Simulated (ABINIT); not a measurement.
A run of ABINIT 10.8.3 (patched build) is set up as follows.

Contents of run.abi:

```
pp_dirpath "./"
pseudos "Ta.GGA_PBE-JTH.xml, N.GGA_PBE-JTH.xml"

structure "poscar:POSCAR"
natom 2

ecut 26.0
pawecutdg 48.0
pawxcdev 0

kptopt 1
ngkpt 10 10 10
nshiftk 1
shiftk 0.0 0.0 0.0

ixc 11

nband 13
occopt 3
tsmear 0.05 eV

nstep 100
tolvrs 1.0e-9

iomode 3
prtwf 0
prtden 0
prteig 0
prtebands 0
enunit 2
```

File POSCAR:

```
TaN
1.0
    0.0000000000      2.1790013100      2.1790013100
    2.1790013100      0.0000000000      2.1790013100
    2.1790013100      2.1790013100      0.0000000000
Ta N
1 1
Direct
    0.5000000000      0.5000000000      0.5000000000  Ta
    0.0000000000      0.0000000000      0.0000000000  N
```

Potentials or basis: JTH PAW PBE v2.0.

Launch:

```console
$ abinit run.abi > log 2>&1
```

(1) Estimate the band gap on the k mesh.

(2) Estimate the pressure.

Results:

(1) none (metal or under the smearing width).

(2) 14.3 GPa.

Run time: the PBE single point behind this (2 atoms in its input) took 32 s of wall time on one thread of Arm Neoverse V2. The host was shared, so the time is rough.
